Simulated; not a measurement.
All numbers below come from DFT PBE, scalar-relativistic, plane waves, PAW.

Plane waves to 420 eV, a k mesh through Γ of 14×14×14 on the computed 2-atom cell and Gaussian smearing (0.10 eV); no spin polarisation.

Structure with the computed forces (eV/Å) in the last three columns:

```xyz
2
Lattice="0.0065 2.1379 2.1082 2.1126 -0.0015 2.1162 2.1071 2.1404 0.0040" Properties=species:S:1:pos:R:3:forces:R:3 pbc="T T T" pressure_GPa=109.72
Ti    3.1757    3.2278    3.1148    0.0400   -0.5870    2.1670
B    -0.0061   -0.0202    0.0566   -0.0400    0.5870   -2.1670
```

Stress tensor (GPa, compression positive):

```
110.88 -29.20   8.63
-29.20 113.69   2.89
  8.63   2.89 104.58
```

The PBE single point behind this (2 atoms in its input) took 19 s (wall time) on one thread (processor not recorded). The program was a development build.
